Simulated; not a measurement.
**Relaxation of Mg2Si**

Method: DFT PBEsol, scalar-relativistic, plane waves, PAW. Run with 420 eV cutoff, 8×8×6 k-mesh, Gaussian smearing of 0.01 eV, no spin polarisation.

What was changed: biaxial strain in the a-b plane, c and atoms relaxed: -1.5 %.

Command:

```bash
dft run input.yaml --threads 1 --pin off --max-ram 1331MiB --backend cpu --events-out ev --progress --plain --runs-dir out
```

Input:

```yaml
crystal:
  lattice:
    - [3.1155645328, 3.1155645328, 0.0]
    - [-3.1155645328, 3.1155645328, 0.0]
    - [0.0, 0.0, 6.3829535302]
  atoms:
    - { symbol: Mg, position: [0.0, 0.5, 0.75] }
    - { symbol: Mg, position: [0.5, 0.0, 0.75] }
    - { symbol: Mg, position: [0.5, 0.0, 0.25] }
    - { symbol: Mg, position: [0.0, 0.5, 0.25] }
    - { symbol: Si, position: [0.0, 0.0, 0.0] }
    - { symbol: Si, position: [0.5, 0.5, 0.5] }
basis:
  ecutwfc: 420
kpoints:
  mp_grid: { grid: [8, 8, 6] }
hamiltonian:
  xc: pbesol
scf:
  occupations: { method: gaussian, width: 0.01 }
output:
  forces: true
  stress: true
  eigenvalues: true
relax:
  adjacent_minimum: "off"
  f_tol: 0.008
  max_steps: 40
  cell: { stress_tol: 0.015, fix: [a, b, gamma] }
```

F is the free energy. Steps run on the plane waves of an earlier cell, but the last one, and at times one on the way, on a freshly chosen basis, so a repeated geometry can differ a little in energy. The held parts of the cell keep their stress, so P needn't end at zero.

Steps:

| step | F − F(1) (eV) | largest force component (eV/Å) | V (Å³/atom) | P (GPa) |
| --- | --- | --- | --- | --- |
| 1 | 0.0000 | 0.000 | 20.653 | 1.25 |
| 2 | -0.0003 | 0.000 | 20.564 | 1.51 |
| 3 | -0.0004 | 0.000 | 20.596 | 1.41 |
| 4 | -0.0004 | 0.000 | 20.596 | 1.41 |

Relaxed structure:

```yaml
crystal:
  lattice:
    - [3.11556, 3.11556, 0.00000]
    - [-3.11556, 3.11556, 0.00000]
    - [0.00000, 0.00000, 6.36549]
  atoms:
    - { symbol: Mg, position: [0.00000, 0.50000, 0.75000] }
    - { symbol: Mg, position: [0.50000, 0.00000, 0.75000] }
    - { symbol: Mg, position: [0.50000, 0.00000, 0.25000] }
    - { symbol: Mg, position: [0.00000, 0.50000, 0.25000] }
    - { symbol: Si, position: [0.00000, 0.00000, 0.00000] }
    - { symbol: Si, position: [0.50000, 0.50000, 0.50000] }
```

The structure is tetragonal, space group I4/mmm (No. 139). Conventional cell: a = 4.406 Å, b = 4.406 Å, c = 6.365 Å, α = 90.00°, β = 90.00°, γ = 90.00°. Around Mg (site symmetry -4m2) lie 4 Si at 2.72 Å and 6 Mg at 3.12 to 3.18 Å. Around Si (site symmetry 4/mmm) lie 8 Mg at 2.72 Å.

The run converged. The run took of the order of 80 core-seconds.